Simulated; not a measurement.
**CaCl₂: short molecular dynamics at 200 K**

Theory: DFT PBE, scalar-relativistic, plane waves, PAW. Settings: plane waves to 420 eV, k-mesh 2×2×1 (shifted by 0.5, 0.5, 0.0 steps), Fermi–Dirac smearing 0.02 eV. The mesh is coarse. No spin polarisation.

18 atoms, starting at 1.00 times the perfect crystal's volume (space group Pnnm, the cell as given, not relaxed at this level); constant energy, velocities drawn at 200 K, fixed cell; 29 steps of 3 fs. The run is short and not equilibrated.

First frame:

```
Ca Cl
1.0
     6.24000    0.00000   -4.20000
     0.00000    6.43000   -4.20000
     6.24000    6.43000    4.20000
Ca Cl
6 12
Direct
  0.00000 0.00000 0.00000
  0.66667 0.66667 0.33333
  0.33333 0.33333 0.66667
  0.00000 0.00000 0.50000
  0.66667 0.66667 0.83333
  0.33333 0.33333 0.16667
  0.07500 0.12500 0.20000
  0.74167 0.79167 0.53333
  0.40833 0.45833 0.86667
  0.25833 0.20833 0.46667
  0.92500 0.87500 0.80000
  0.59167 0.54167 0.13333
  0.29167 0.69167 0.48333
  0.95833 0.35833 0.81667
  0.62500 0.02500 0.15000
  0.70833 0.30833 0.51667
  0.37500 0.97500 0.85000
  0.04167 0.64167 0.18333
```

| Property | Result |
| --- | --- |
| Mean temperature over the second half | 91 K |
| Mean pressure over the second half (kinetic part included) | 1.0 GPa |
| Mean potential energy above the perfect crystal (as given, at volume ratio 1; besides heat the difference comes from the crystal's own forces of up to 0.18 eV/Å and pressure of 0.9 GPa; its own run had another smearing, without effect beside its gap) | 13 meV/atom |
| Drift of the conserved energy over the run | 0.012 meV/atom |
| Mean-square drift of Ca from first to last step (mean shift of all atoms removed) | 0.02 Å² |
| Mean-square drift of Cl from first to last step (mean shift of all atoms removed) | 0.05 Å² |

Pair distribution functions g(r), second half of the run, up to half the cell's height:

| r (Å) | Ca-Cl | Cl-Cl |
| --- | --- | --- |
| 2.55 | 0.0 | 0.0 |
| 2.65 | 5.9 | 0.0 |
| 2.75 | 15.6 | 0.0 |
| 2.85 | 5.1 | 0.0 |
| 2.95 | 0.0 | 0.0 |
| 3.05 | 0.0 | 0.0 |
| 3.15 | 0.0 | 0.0 |
| 3.25 | 0.0 | 0.0 |
| 3.35 | 0.0 | 0.0 |
| 3.45 | 0.0 | 1.1 |

Along the run (potential energy from its first value; pressure with the kinetic part):

```tsv
t (fs)	T (K)	ΔE_pot (meV/atom)	P (GPa)
0.0	200	0.0	1.0
3.0	199	0.1	1.0
6.0	197	0.4	1.0
9.0	193	0.8	1.0
12.0	188	1.5	1.0
15.0	181	2.3	1.0
18.0	173	3.3	1.0
21.0	164	4.4	1.0
24.0	155	5.5	1.0
27.0	146	6.6	1.1
30.0	137	7.7	1.1
33.0	128	8.8	1.1
36.0	121	9.7	1.1
39.0	114	10.6	1.1
42.0	108	11.3	1.1
45.0	103	11.8	1.1
48.0	100	12.3	1.1
51.0	97	12.6	1.1
54.0	95	12.8	1.1
57.0	94	13.0	1.1
60.0	93	13.1	1.1
63.0	92	13.2	1.1
66.0	91	13.3	1.0
69.0	90	13.4	1.0
72.0	89	13.5	1.0
75.0	88	13.7	1.0
78.0	87	13.8	1.0
81.0	85	14.0	1.0
84.0	84	14.2	1.0
87.0	83	14.3	0.9
```

Wall times with 18 atoms in the input: PBE single point, 5.5 s; PBE dynamics run, 95 s. They ran on 4 threads (processor not recorded). Launch command: `dft run input.yaml --threads 4 --pin off --max-ram 5120MiB --backend cpu --events-out ev --progress --plain --runs-dir out`. This isn't a like-for-like benchmark. The program was a development build.
